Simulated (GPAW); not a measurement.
# CdS (Greenockite) (P6_3mc) in GPAW: further runs

One crystal, CdS (Greenockite), is run at these levels: WC, PBE, rSCAN+D3(BJ); tasks: electron localisation function, single point, relaxation of cell and atoms.

All numbers are computed with GPAW 26.7.0; they aren't measurements. Logs are shortened: lines on timing, memory, paths and dates and some standing lists are left out, and cuts for length are marked. The log counts tension as positive stress, the text compression.

**What was measured.**

From “Isotope dependence of band-gap energy”, 2008, arxiv:0807.2152, for a bulk crystal of CdS: band gap 2.5809 ± 0.0002 eV.

The runs below are set against these values where they give the same quantity.

## Step 1: The structure

It takes space group P6_3mc (No. 186, hexagonal). Conventional cell: a = 4.150 Å, b = 4.150 Å, c = 6.737 Å, α = 90.00°, β = 90.00°, γ = 120.00°. Around Cd (site symmetry 3m) lie 4 S at 2.53 to 2.54 Å. Around S (site symmetry 3m) lie 4 Cd at 2.53 to 2.54 Å.

## Step 2: Electron localisation function, WC

File run.py:

```python
from ase.dft.bandgap import bandgap
from ase.io import read, write
from ase.units import Bohr, GPa
from gpaw import GPAW, PW, setup_paths
from gpaw.elf import elf_from_dft_calculation

setup_paths.insert(0, '.')

atoms = read('CdS.xyz')

calc = GPAW(mode=PW(510),
            xc='WC',
            kpts={'size': (4, 4, 2), 'gamma': True},
            occupations={'name': 'fermi-dirac', 'width': 0.01},
            nbands=31,
            convergence={'density': 1e-05, 'energy': 1e-05},
            maxiter=150,
            txt='gpaw.txt')
atoms.calc = calc
energy = atoms.get_potential_energy()
forces = atoms.get_forces()
stress = atoms.get_stress()
calc.write('gs.gpw')
write('result.traj', atoms)
print(f'Energy: {energy:.6f} eV')
print('Forces (eV/A):')
print(forces.round(4))
print('Stress (GPa):', (stress / GPa).round(3))
print('Fermi level:', round(calc.get_fermi_level(), 4), 'eV')
print(f'Gap: {bandgap(calc)[0]:.4f} eV, direct: {bandgap(calc, direct=True)[0]:.4f} eV')

# fields on the real-space grid
write('density.cube', atoms, data=calc.get_pseudo_density() * Bohr**3)
write('potential.cube', atoms, data=calc.get_electrostatic_potential())
write('elf.cube', atoms, data=elf_from_dft_calculation(calc).data)
```

File CdS.xyz:

```xyz
4
Lattice="4.1500000000 0.0000000000 0.0000000000 -2.0750000000 3.5940054257 0.0000000000 0.0000000000 0.0000000000 6.7370000000" Properties=species:S:1:pos:R:3 pbc="T T T"
Cd     2.0750000002      1.1980018084      3.3685000000
Cd    -0.0000000002      2.3960036173      0.0000000000
S      2.0750000002      1.1980018084      5.8948750000
S     -0.0000000002      2.3960036173      2.5263750000
```

Potentials or basis: PAW data sets generated in the run's folder for this functional, pw.

Command:

```
gpaw-setup -f WC Cd S
OMP_NUM_THREADS=1 python run.py
```

gpaw.txt:

```text
__  _  _
 | _ |_)|_||  |
 |__||  | ||/\| - 26.7.0

Input parameters:
  mode=PW(ecut=510.0),
  convergence={'density': 1e-05, 'energy': 1e-05},
  kpts=MonkhorstPack(size=(4, 4, 2), gamma=True),
  maxiter=150,
  nbands=31,
  occupations=Occupations(name='fermi-dirac', width=0.01),
  xc=XC(name='WC')

Diagonalizing LCAO Hamiltonian
Converting LCAO to pw mode

            S

            Cd
        S

        Cd

Atoms  # Å, Bohr magnetons
|   | symbol |         x |        y |        z |    initial magnetic moments |
|---|--------|-----------|----------|----------|-----------------------------|
| 0 |     Cd |  2.075000 | 1.198002 | 3.368500 | ( 0.0000,  0.0000,  0.0000) |
| 1 |     Cd | -0.000000 | 2.396004 | 0.000000 | ( 0.0000,  0.0000,  0.0000) |
| 2 |      S |  2.075000 | 1.198002 | 5.894875 | ( 0.0000,  0.0000,  0.0000) |
| 3 |      S | -0.000000 | 2.396004 | 2.526375 | ( 0.0000,  0.0000,  0.0000) |

Unit cell  # Å
| periodic |         x |        y |        z |  lengths |     angles |
|----------|-----------|----------|----------|----------|------------|
|      yes |  4.150000 | 0.000000 | 0.000000 | 4.150000 |  90.000000 |
|      yes | -2.075000 | 3.594005 | 0.000000 | 4.150000 |  90.000000 |
|      yes |  0.000000 | 0.000000 | 6.737000 | 6.737000 | 120.000000 |

Number of symmetries: 6
Symmetry operations  # r_c * U_cc + t_c -> r_c
|   | kind |            matrix            |
|---|------|------------------------------|
| 0 |  σ   |  1, 1, 0,  0,-1, 0,  0, 0, 1 |
| 1 |  E   |  1, 0, 0,  0, 1, 0,  0, 0, 1 |
| 2 |  C3  |  0, 1, 0, -1,-1, 0,  0, 0, 1 |
| 3 |  σ   |  0,-1, 0, -1, 0, 0,  0, 0, 1 |
| 4 |  σ   | -1, 0, 0,  1, 1, 0,  0, 0, 1 |
| 5 |  C3  | -1,-1, 0,  1, 0, 0,  0, 0, 1 |

BZ-sampling:
  Number of BZ points: 32
  Number of IBZ points: 8

  Monkhorst-Pack size: [4, 4, 2]
  Monkhorst-Pack shift: [0.125, 0.125, 0.25]

K-points  # in reciprocal-cell coordinates
|   |                                coordinates |     weight |
|---|--------------------------------------------|------------|
| 0 | (  0.00000000,   0.00000000,   0.00000000) | 0.03125000 |
| 1 | (  0.00000000,   0.00000000,   0.50000000) | 0.03125000 |
| 2 | (  0.25000000,   0.00000000,   0.00000000) | 0.18750000 |
| 3 | (  0.25000000,   0.00000000,   0.50000000) | 0.18750000 |
| 4 | (  0.50000000,   0.25000000,   0.00000000) | 0.18750000 |
| 5 | (  0.50000000,   0.25000000,   0.50000000) | 0.18750000 |
| 6 | (  0.50000000,   0.50000000,   0.00000000) | 0.09375000 |
| 7 | (  0.50000000,   0.50000000,   0.50000000) | 0.09375000 |

Plane wave coefficients: 2635
Cutoff: 510.0 eV

Spin-components: 1 (collinear spins)
Bands:           31
Projectors:      22
Spin-degeneracy: 2
Datatype:        complex128

Parallelization:
  kpt:    1
  domain: 1
  band:   1

Density:
  Valence electrons: 36.0
  Components: 1
  Grid points: [24 24 36]
  Charge: 0.0  # |e|

Potential:
  Grid points: [24 24 36]

species:
  Cd:
    name:    Cadmium
    Z:       48.0
    valence: 12
    core:    36
    charge:  0.0  # [|e|]
    compensation charges:
      type: gauss
      rc: 0.38  # [Å]
      lmax: 2
    cutoffs:
      filter: 2.12  # [Å]
      core: 2.62  # [Å]
    projectors
    | kind |    occ | energy [eV] | rcut [Å] |
    |------|--------|-------------|----------|
    |   5s |  2.000 |      -5.701 |    1.191 |
    |   5p |  0.000 |      -1.124 |    1.228 |
    |   4d | 10.000 |     -11.728 |    1.164 |
    |    s |        |      21.510 |    1.191 |
    |    p |        |      26.088 |    1.228 |
    |    d |        |      15.483 |    1.164 |

    Using partial waves for Cd as LCAO basis

  S:
    name:    Sulfur
    Z:       16.0
    valence: 6
    core:    10
    charge:  0.0  # [|e|]
    compensation charges:
      type: gauss
      rc: 0.24  # [Å]
      lmax: 2
    cutoffs:
      filter: 1.77  # [Å]
      core: 1.66  # [Å]
    projectors
    | kind |    occ | energy [eV] | rcut [Å] |
    |------|--------|-------------|----------|
    |   3s |  2.000 |     -17.205 |    0.974 |
    |   3p |  4.000 |      -6.981 |    0.979 |
    |    s |        |      10.007 |    0.974 |
    |    p |        |      20.231 |    0.979 |
    |    d |        |       0.000 |    0.900 |

    Using partial waves for S as LCAO basis

Reference energy: -326008.163507  # eV

eigensolver:
  PPCG
  Converge bands: occupied
  niter=2

density mixing:
  MSR1-Mixer
  Pratt-step length: 0.05
  Maximum mixing coefficient: 0.75
  Old densities: 10
  SVD Regularization: 0.005
  Good broyden scale: 1.0
  Trust region scale: 1.0
  Backstep threshold: 4.0
  History deletion threshold: 6.0
  Fourier metric: weight=20.0, sigma=0.015

occupation numbers:
  Fermi-Dirac:
    width: 0.0100  # eV

poisson solver:
  ecut: 4080.0  # eV

xc functional:
  name: WC with 2 nearest neighbor stencil

convergence criteria:
- Maximum integral of absolute [dens]ity change: 1e-05 electrons / valence electron
- Maximum [total energy] change in last 3 cyles: 1e-05 eV / valence electron
- Maximum integral of absolute [eigenst]ate change: 4e-08 eV^2 / valence electron
maximum number of iterations: 150

SCF iterations
|iter     | |      energy | eigst |  dens |
|---------|-|-------------|-------|-------|
|iter:   1| |  -14.731021 | -0.45 |       |
|iter:   2| |  -14.522308 | -2.13 | -1.14 |
|iter:   3| |  -13.780499 | -1.40 | -1.19 |
|iter:   4| |  -13.771164 | -3.33 | -1.74 |
|iter:   5| |  -13.769214 | -3.66 | -2.19 |
|iter:   6| |  -13.769255 | -5.07 | -2.93 |
|iter:   7| |  -13.769264c| -6.18 | -3.52 |
|iter:   8| |  -13.769263c| -6.96 | -4.05 |
|iter:   9| |  -13.769263c| -7.65c| -4.84 |
|iter:  10| |  -13.769263c| -8.03c| -5.27c|

Converged in 10 steps
Energy contributions relative to reference atoms: (reference = -326008.163507)

Energy contributions:
  Kinetic:          30.749565
  Coulomb:         -28.207481
  Zero:              0.231078
  External:          0.000000
  Xc:              -16.542425
  Entropy:          -0.000000
  Spinorbit:         0.000000
  ----------------------------
  Free energy:     -13.769263
  Extrapolated:    -13.769263

dipole moment: (-0.000002, -0.000021, -19.015878)  # |e|*Ang

Fermi level: 3.545
Eigenvalues  # (at kpt = [0.000, 0.000, 0.000])
| band index |      eig [eV] | occ [0-2] |
|------------|---------------|-----------|
|          0 |        -8.983 |     2.000 |
|        ... |               |           |
|         10 |        -3.786 |     2.000 |
|         11 |        -3.453 |     2.000 |
|         12 |        -1.078 |     2.000 |
|         13 |         2.566 |     2.000 |
|         14 |         2.566 |     2.000 |
|         15 |         3.297 |     2.000 |
[... 8 lines left out ...]
|         24 |        10.771 |     0.000 |
|         25 |        10.848 |     0.000 |
|        ... |               |           |
|         30 |        14.873 |     0.000 |

Gap: 1.011 eV
Transition (v -> c):
  (s=0, k=0, n=17, [0.00, 0.00, 0.00]) -> (s=0, k=0, n=18, [0.00, 0.00, 0.00])
No difference between direct/indirect transitions

Forces  # eV/Ang
|        x |       y |        z |
|----------|---------|----------|
| -0.00000 | 0.00000 | -0.05091 |  # Cd   0
| -0.00000 | 0.00000 | -0.05135 |  # Cd   1
| -0.00000 | 0.00000 |  0.05124 |  # S    2
|  0.00000 | 0.00000 |  0.05123 |  # S    3

Stress tensor  # eV/Ang^3
|         x |        y |         z |
|-----------|----------|-----------|
|  0.008712 | 0.000000 | -0.000000 |
| -0.000000 | 0.008712 |  0.000000 |
| -0.000000 | 0.000000 |  0.006718 |

# Writing to gs.gpw (mode='')
```

stdout:

```text
Energy: -13.769263 eV
Forces (eV/A):
[[-0.      0.     -0.0509]
 [-0.      0.     -0.0514]
 [-0.      0.      0.0512]
 [ 0.      0.      0.0512]]
Stress (GPa): [ 1.396  1.396  1.076  0.    -0.     0.   ]
Fermi level: 3.5455 eV
Gap: 1.0114 eV, direct: 1.0114 eV
```

Wall time 15 s (1 thread of Arm Neoverse V2, shared host); peak memory 0.17 GiB.

What came out:

| Property | Result |
| --- | --- |
| Free energy | -13.7693 eV |
| Pressure | -1.3 GPa |
| Largest force | 0.051 eV/Å |
| Band gap on the k mesh | 1.01 eV, direct |

Forces on the atoms (eV/Å):
```
Cd   0.000  0.000 -0.051
Cd   0.000  0.000 -0.051
S    0.000  0.000  0.051
S    0.000  0.000  0.051
```

Stress tensor (GPa, compression positive):
```
-1.40  0.00  0.00
 0.00 -1.40  0.00
 0.00  0.00 -1.08
```

Caveat: the k mesh is coarse (spacing up to 0.47 Å⁻¹), so the values aren't converged; the cutoff is short for stress and forces, so pressures can be off by a GPa or more.

## Step 3: Single point, PBE

File run.py:

```python
from ase.dft.bandgap import bandgap
from ase.io import read, write
from ase.units import GPa
from gpaw import GPAW, PW

atoms = read('CdS.xyz')

calc = GPAW(mode=PW(450),
            xc='PBE',
            kpts={'size': (6, 6, 3), 'gamma': True},
            occupations={'name': 'fermi-dirac', 'width': 0.05},
            nbands=31,
            convergence={'density': 1e-05, 'energy': 1e-05},
            maxiter=80,
            txt='gpaw.txt')
atoms.calc = calc
energy = atoms.get_potential_energy()
forces = atoms.get_forces()
stress = atoms.get_stress()
calc.write('gs.gpw')
write('result.traj', atoms)
print(f'Energy: {energy:.6f} eV')
print('Forces (eV/A):')
print(forces.round(4))
print('Stress (GPa):', (stress / GPa).round(3))
print('Fermi level:', round(calc.get_fermi_level(), 4), 'eV')
print(f'Gap: {bandgap(calc)[0]:.4f} eV, direct: {bandgap(calc, direct=True)[0]:.4f} eV')
```

CdS.xyz is that of step 2.

Potentials or basis: GPAW PAW data sets (gpaw-data 1.2.1), pw.

Command:

```
OMP_NUM_THREADS=1 python run.py
```

gpaw.txt:

```text
__  _  _
 | _ |_)|_||  |
 |__||  | ||/\| - 26.7.0

Input parameters:
  mode=PW(ecut=450.00000000000006),
  convergence={'density': 1e-05, 'energy': 1e-05},
  kpts=MonkhorstPack(size=(6, 6, 3), gamma=True),
  maxiter=80,
  nbands=31,
  occupations=Occupations(name='fermi-dirac', width=0.05),
  xc=XC(name='PBE')

Diagonalizing LCAO Hamiltonian
Converting LCAO to pw mode

            S

            Cd
        S

        Cd

Atoms  # Å, Bohr magnetons
|   | symbol |         x |        y |        z |    initial magnetic moments |
|---|--------|-----------|----------|----------|-----------------------------|
| 0 |     Cd |  2.075000 | 1.198002 | 3.368500 | ( 0.0000,  0.0000,  0.0000) |
| 1 |     Cd | -0.000000 | 2.396004 | 0.000000 | ( 0.0000,  0.0000,  0.0000) |
| 2 |      S |  2.075000 | 1.198002 | 5.894875 | ( 0.0000,  0.0000,  0.0000) |
| 3 |      S | -0.000000 | 2.396004 | 2.526375 | ( 0.0000,  0.0000,  0.0000) |

Unit cell  # Å
| periodic |         x |        y |        z |  lengths |     angles |
|----------|-----------|----------|----------|----------|------------|
|      yes |  4.150000 | 0.000000 | 0.000000 | 4.150000 |  90.000000 |
|      yes | -2.075000 | 3.594005 | 0.000000 | 4.150000 |  90.000000 |
|      yes |  0.000000 | 0.000000 | 6.737000 | 6.737000 | 120.000000 |

Number of symmetries: 6
Symmetry operations  # r_c * U_cc + t_c -> r_c
|   | kind |            matrix            |
[... 130 lines left out ...]
- Maximum [total energy] change in last 3 cyles: 1e-05 eV / valence electron
- Maximum integral of absolute [eigenst]ate change: 4e-08 eV^2 / valence electron
maximum number of iterations: 80

SCF iterations
|iter     | |      energy | eigst |  dens |
|---------|-|-------------|-------|-------|
|iter:   1| |  -13.623238 | -0.50 |       |
|iter:   2| |  -13.395651 | -2.18 | -1.12 |
|iter:   3| |  -12.601959 | -1.38 | -1.16 |
|iter:   4| |  -12.598163 | -3.30 | -1.73 |
|iter:   5| |  -12.597370 | -3.69 | -2.16 |
|iter:   6| |  -12.597448 | -5.06 | -2.94 |
|iter:   7| |  -12.597460c| -6.30 | -3.50 |
|iter:   8| |  -12.597459c| -7.33 | -4.38 |
|iter:   9| |  -12.597459c| -7.69c| -4.73 |
|iter:  10| |  -12.597459c| -7.97c| -5.24c|

Converged in 10 steps
Energy contributions relative to reference atoms: (reference = -326061.476468)

Energy contributions:
  Kinetic:          37.217550
  Coulomb:         -33.666457
  Zero:              0.280657
  External:          0.000000
  Xc:              -16.429209
  Entropy:          -0.000000
  Spinorbit:         0.000000
  ----------------------------
  Free energy:     -12.597460
  Extrapolated:    -12.597459

dipole moment: (-0.000010, -0.000016, -18.973880)  # |e|*Ang

Fermi level: 4.079
Eigenvalues  # (at kpt = [0.000, 0.000, 0.000])
| band index |      eig [eV] | occ [0-2] |
|------------|---------------|-----------|
|          0 |        -8.846 |     2.000 |
|        ... |               |           |
|         10 |        -3.653 |     2.000 |
|         11 |        -3.318 |     2.000 |
|         12 |        -0.882 |     2.000 |
|         13 |         2.701 |     2.000 |
|         14 |         2.701 |     2.000 |
|         15 |         3.422 |     2.000 |
[... 8 lines left out ...]
|         24 |        10.995 |     0.000 |
|         25 |        11.131 |     0.000 |
|        ... |               |           |
|         30 |        14.986 |     0.000 |

Gap: 1.178 eV
Transition (v -> c):
  (s=0, k=0, n=17, [0.00, 0.00, 0.00]) -> (s=0, k=0, n=18, [0.00, 0.00, 0.00])
No difference between direct/indirect transitions

Forces  # eV/Ang
|        x |       y |        z |
|----------|---------|----------|
|  0.00000 | 0.00000 | -0.06685 |  # Cd   0
|  0.00000 | 0.00000 | -0.06714 |  # Cd   1
| -0.00000 | 0.00000 |  0.06686 |  # S    2
|  0.00000 | 0.00000 |  0.06718 |  # S    3

Stress tensor  # eV/Ang^3
|         x |         y |         z |
|-----------|-----------|-----------|
| -0.004947 |  0.000000 |  0.000000 |
|  0.000000 | -0.004947 |  0.000000 |
|  0.000000 |  0.000000 | -0.008928 |

# Writing to gs.gpw (mode='')
```

Wall time 20 s (1 thread of Arm Neoverse V2, shared host); peak memory 0.17 GiB.

Results:

```yaml
Free_energy: -12.5975 eV
Pressure: 1.0 GPa
Largest_force: 0.067 eV/Å
Band_gap_on_the_k_mesh: 1.18 eV, direct
```

Forces on the atoms (eV/Å):
```
Cd   0.000  0.000 -0.067
Cd   0.000  0.000 -0.067
S    0.000  0.000  0.067
S    0.000  0.000  0.067
```

Stress tensor (GPa, compression positive):
```
0.79 0.00 0.00
0.00 0.79 0.00
0.00 0.00 1.43
```

Caveat: the cutoff is short for stress and forces, so pressures can be off by a GPa or more.

## Step 4: Relaxation of cell and atoms, rSCAN+D3(BJ)

File run.py:

```python
from ase.calculators.mixing import SumCalculator
from ase.filters import FrechetCellFilter
from ase.io import write
from ase.optimize import BFGS
from ase.spacegroup import crystal
from dftd3.ase import DFTD3
from gpaw import GPAW, PW

# Cd 2b
# S 2b
atoms = crystal(['Cd', 'S'],
                basis=[[0.6666666667, 0.3333333333, 0.5],
                       [0.6666666667, 0.3333333333, 0.875]],
                spacegroup=186, setting=1,  # P6_3mc
                cellpar=[4.15, 4.15, 6.737, 90.0, 90.0, 120.0],
                primitive_cell=True)

calc = GPAW(mode=PW(600),
            xc='MGGA_X_RSCAN+MGGA_C_RSCAN',
            kpts={'size': (5, 5, 3), 'gamma': True},
            occupations={'name': 'fermi-dirac', 'width': 0.05},
            nbands=31,
            convergence={'density': 1e-05, 'energy': 1e-05},
            maxiter=150,
            txt='gpaw.txt')
atoms.calc = SumCalculator([calc, DFTD3(method='rscan', damping='d3bj')])
opt = BFGS(FrechetCellFilter(atoms), trajectory='relax.traj', logfile='-')
done = opt.run(fmax=0.01, steps=60)
calc.write('gs.gpw')
write('result.traj', atoms)
print('Converged:', done)
print('Cell:', atoms.cell.cellpar().round(4))
print('Volume:', round(atoms.get_volume(), 4))
print(atoms.get_scaled_positions().round(5))
```

Command:

```
OMP_NUM_THREADS=1 python run.py
```

Wall time 6.9 min (1 thread of Arm Neoverse V2, shared host); peak memory 0.81 GiB.

The run converged. Its results:

```
Free energy                            : -89.7450 eV
Relaxed volume                         : 24.79 Å³/atom
Relaxed cell                           : a = 4.129 Å, b = 4.129 Å, c = 6.715 Å, α = 90.00°, β = 90.00°, γ = 120.00°
Space group after relaxing (to 0.05 Å) : P6_3mc (No. 186)
Energy gained by relaxing              : 1.0 meV/atom
Ionic steps                            : 5
Pressure after relaxing                : 0.0 GPa
Band gap on the k mesh                 : 1.63 eV, direct
Dispersion energy per atom             : -0.179 eV
```

Step by step:
| step | energy change (eV) | largest force (eV/Å) | pressure (GPa) | volume (Å³) |
| --- | --- | --- | --- | --- |
| 1 | 0.0000 | 0.0656 | -0.82 | 100.48 |
| 2 | -0.0009 | 0.0539 | -0.73 | 100.35 |
| 3 | -0.0038 | 0.0239 | -0.12 | 99.35 |
| 4 | -0.0038 | 0.0200 | -0.11 | 99.33 |
| 5 | -0.0039 | 0.0010 | 0.00 | 99.16 |

Final structure:
```cif
data_structure
_symmetry_space_group_name_H-M 'P 1'
_symmetry_Int_Tables_number 1
_cell_length_a 4.1294
_cell_length_b 4.1294
_cell_length_c 6.7152
_cell_angle_alpha 90.000
_cell_angle_beta 90.000
_cell_angle_gamma 120.000
_cell_volume 99.16
loop_
_atom_site_label
_atom_site_type_symbol
_atom_site_fract_x
_atom_site_fract_y
_atom_site_fract_z
_atom_site_occupancy
Cd1 Cd 0.66667 0.33333 0.49923 1
Cd2 Cd 0.33333 0.66667 0.99923 1
S1 S 0.66667 0.33333 0.87577 1
S2 S 0.33333 0.66667 0.37577 1
```

Levels at points of the mesh, in eV from the valence-band top:
```tsv
k point	band 14	band 15	band 16	band 17	band 18	band 19	band 20	band 21	band 22	band 23
(0.00, 0.00, 0.00)	-0.78	-0.78	-0.05	0.00	0.00	1.63	3.22	6.93	6.93	7.25
```

Caveat: the real-space grid changes only in steps as the cell moves; the PAW data sets were made with another functional, which shifts forces and pressure a little.

## Step 5: Overview

```tsv
task	level	potentials or basis	cell	k mesh	cutoff (eV)	smearing	maxiter	optimizer	fmax	max steps	mesh quality	gap on the mesh (eV)	pressure (GPa)	largest force (eV/Å)
electron localisation function	WC	PAW data sets generated in the run's folder for this functional, pw	as given	4 × 4 × 2	510	fermi-dirac 0.01 eV	150	-	-	-	coarse	1.01	-1.3	0.05
single point	PBE	GPAW PAW data sets (gpaw-data 1.2.1), pw	as given	6 × 6 × 3	450	fermi-dirac 0.05 eV	80	-	-	-	not flagged	1.18	1.0	0.07
relaxation of cell and atoms	rSCAN+D3(BJ)	GPAW PAW data sets (gpaw-data 1.2.1), pw	relaxed	5 × 5 × 3	600	fermi-dirac 0.05 eV	150	BFGS	0.01 eV/Å	60	not flagged	1.63	0.0	-
```

Alike in all rows: no spin polarisation.

Caveats: some runs use coarse meshes; the cutoff is short for stress and forces, so pressures can be off by a GPa or more (some runs); the real-space grid changes only in steps as the cell moves (some runs); the PAW data sets were made with another functional, which shifts forces and pressure a little (some runs).

Total energies depend on the potentials used, so only differences within one code and one set of settings carry meaning.

## Step 6: Against experiment

Step 3. A measured gap of CdS is 2.5809 eV (quoted in “Isotope dependence of band-gap energy”, 2008, arxiv:0807.2152); the calculated 1.18 eV misses it by -1.40 eV. So large a miss can be the level of theory's own, or it may mean another phase, state or a wrong row. Spin-orbit coupling on Cd is left out. The value is that of PBE, without temperature or zero-point motion. Semilocal functionals fall short of measured gaps as a rule.
